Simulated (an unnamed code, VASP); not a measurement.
## One calculation of LuH2, two programs

```
Lu H
1.0
     0.00000    2.54962    2.54962
     2.54962    0.00000    2.54962
     2.54962    2.54962    0.00000
Lu H
1 2
Direct
  0.00000 0.00000 0.00000
  0.75000 0.75000 0.75000
  0.25000 0.25000 0.25000
```

Change from the starting cell: volume scaled by 1.04.

Alike in both runs: task single point; functional PBEsol; k mesh 9 × 9 × 9; occupations fermi-dirac, width 0.05 eV; no spin polarisation.

```csv
,VASP,unnamed code
version,VASP 6.6.1,unnamed code
potentials or method,"VASP PAW PBE potentials, release 64 (Lu, H), cutoff 520 eV","all-electron LAPW, scalar-relativistic"
```

The unnamed code gave:

- gap on the k mesh at the Fermi level (eV): none
- pressure (GPa): -7.0

Question: Which values does VASP return?

Answer: gap on the k mesh at the Fermi level (eV): none; pressure (GPa): -6.9.

A gap of «none» marks a metal or a gap that the smearing closes. The unnamed code ran all-electron here, so the differences hold the error of VASP's frozen core and of both bases.

Caveats: the PAW data sets were made with another functional, which shifts forces and pressure a little (VASP). The runs have no spin-orbit coupling, so splittings on Lu are missing.

Time and hardware:

|  | VASP | unnamed code |
| --- | --- | --- |
| wall time | not given | 3.2 s |
| run on | 1 core | 2 threads |
| processor | Intel Xeon Platinum 8488C (Sapphire Rapids) | Arm Neoverse V2 |
| launch command | `mpirun -np 1 vasp_std > vasp.out` | `dft run input.yaml --threads 2 --pin off --max-ram 8192MiB --backend cpu --events-out ev --progress --plain --runs-dir out` |

Each time is that of a single run on a shared host, so it is rough. A time includes anything else that the run computed. The unnamed code was a development build. These times show the scale of the cost.
